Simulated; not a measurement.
Runs of the program on CaF2 (Fluorite). It takes space group Fm-3m (No. 225, cubic). Conventional cell: a = 5.462 Å, b = 5.462 Å, c = 5.462 Å, α = 90.00°, β = 90.00°, γ = 90.00°. Ca (site symmetry m-3m) is surrounded by 8 F at 2.37 Å. Around F (site symmetry -43m) lie 4 Ca at 2.37 Å.

```tsv
potentials or basis	cutoff (eV)	basis error allowed	gap on the mesh (eV)	pressure (GPa)
all-electron PAW datasets made for the crystal	300	-	7.11	-1.9
all-electron LAPW, scalar-relativistic	240	0.002 eV/atom	7.11	-1.9
all-electron LAPW, inner shells corrected to Dirac's equation	240	0.002 eV/atom	7.11	-1.9
all-electron LAPW, non-relativistic	240	0.002 eV/atom	7.18	(a)
```

Alike in all rows: task band structure; level PBEsol; no spin polarisation; cell as given; k mesh 8 × 8 × 8; smearing fermi-dirac 0.05 eV.

Q: Fill in the values left out.

A: (a) -1.8.

The runs don't all hold the same shells in valence.

Run times: 4 timed runs behind this (PBEsol band structure; inputs of 3 atoms) needed 4.7 to 5.3 s of wall time each, on 2 threads of Arm Neoverse V2. The hosts were shared with other jobs. The program was a development build.
